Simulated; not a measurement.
# Li2VGa3O8: ⁷¹Ga nuclear quadrupole resonance

Cell: a Materials Project structure (computed, not necessarily an observed phase), atoms as given.

```xyz
14
Lattice="5.2112 0.0000 0.0000 0.0195 5.5005 0.0000 0.0547 0.0435 6.6395" Properties=species:S:1:pos:R:3 pbc="T T T"
Li    2.6019    0.5903    4.1500
Li    0.0541    2.3676    0.8377
V     2.6119    0.4588    0.8239
Ga    5.2216    2.3304    4.1613
Ga    2.5450    3.1645    2.5834
Ga    0.1316    5.0537    5.7085
O     0.8884    0.4369    0.5692
O     0.6788    0.5981    4.3499
O     3.1952    2.0762    1.1028
O     3.3759    2.3414    3.9630
O     0.7394    2.9675    2.5658
O     0.4009    3.2771    5.7424
O     3.0019    4.9722    2.2409
O     3.4661    5.4130    6.0175
```

Sites (sets of like atoms) are named by element and the number of their first atom in this list.

The numbers come from a DFT calculation (PBE, plane waves and PAW, scalar-relativistic, 420 eV cutoff, Γ-centred 5×4×4 k-points, Fermi–Dirac smearing 0.02 eV).

⁷¹Ga: I = 3/2, Q = 107.0 mb (year-2017 value). Static lattice, zero field.

(1) Predict the zero-field ⁷¹Ga lines of each site.

(2) And for ⁶⁹Ga (I = 3/2, Q = 171.0 mb) on Ga6?

Results:

(1) For I = 3/2 there is one line, ν = (|C_Q|/2)(1 + η²/3)^½.

| site | atoms | V_zz (10²¹ V/m²) | C_Q (MHz) | η | line frequencies (MHz) |
| --- | --- | --- | --- | --- | --- |
| Ga4 | 4 | 2.09 | 5.42 | 0.41 | 2.78 |
| Ga5 | 5 | -9.32 | -24.1 | 0.81 | 13.3 |
| Ga6 | 6 | -12.81 | -33.1 | 0.43 | 17.1 |

(2) C_Q scales with Q to -53.0 MHz, with lines at 27.3 MHz.

The largest force is 0.7 eV/Å, so the atoms aren't at the calculated equilibrium and relaxing them would move these values.

Hardware: 1 thread of Arm Neoverse V1 (aarch64; 8 cores open to the job, memory cap 2.5 GiB, no GPU), a shared host with a load of 0.6 a core. Wall time 1.7 min, CPU time 1.7 min, peak memory 0.67 GiB.
